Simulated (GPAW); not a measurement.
**SiTe2: equation of state with PBE**

SiTe2:

```
Te Si
1.0
     3.80047    0.00000    0.00000
    -1.90024    3.29130    0.00000
     0.00000    0.00000    7.07909
Te Si
2 1
Direct
  0.66667 0.33333 0.22659
  0.33333 0.66667 0.77341
  0.00000 0.00000 0.00000
```

The cell comes from a database or a generator and needn't be the stable form of this composition.

```
Program             : GPAW 26.7.0
Task                : equation of state
Functional          : PBE
Potentials or basis : GPAW PAW data sets (gpaw-data 1.2.1)
Cutoff              : 600 eV
Basis               : pw
k mesh              : 8 × 8 × 4
Occupations         : fermi-dirac, width 0.05 eV
Spin                : no spin polarisation
Maxiter             : 150
Eos scales          : [0.94, 0.96, 0.98, 1.0, 1.02, 1.04, 1.06]
```

```yaml
Equilibrium_volume: 29.77 Å³/atom
Bulk_modulus_at_fixed_shape_and_positions: 52 GPa
Pressure_derivative_of_the_bulk_modulus: 4.6
```

Energy against volume, from the lowest point:
| volume (Å³/atom) | energy (meV/atom) |
| --- | --- |
| 27.745 | 25.28 |
| 28.336 | 12.03 |
| 28.926 | 3.78 |
| 29.516 | 0.00 |
| 30.107 | 0.22 |
| 30.697 | 4.01 |
| 31.287 | 10.99 |

Wall time 3 min on 1 thread of Arm Neoverse V2, with other jobs on the host, peak memory 0.38 GiB.

Caveat: the cell was scaled at fixed shape and fractional positions, which overstates the stiffness of a crystal with free parameters, most of all of layers and chains; this functional lacks dispersion, which binds the layers, so the pressure and a relaxed spacing across them are unreliable. Spin-orbit coupling is left out, which matters for the levels of Te.
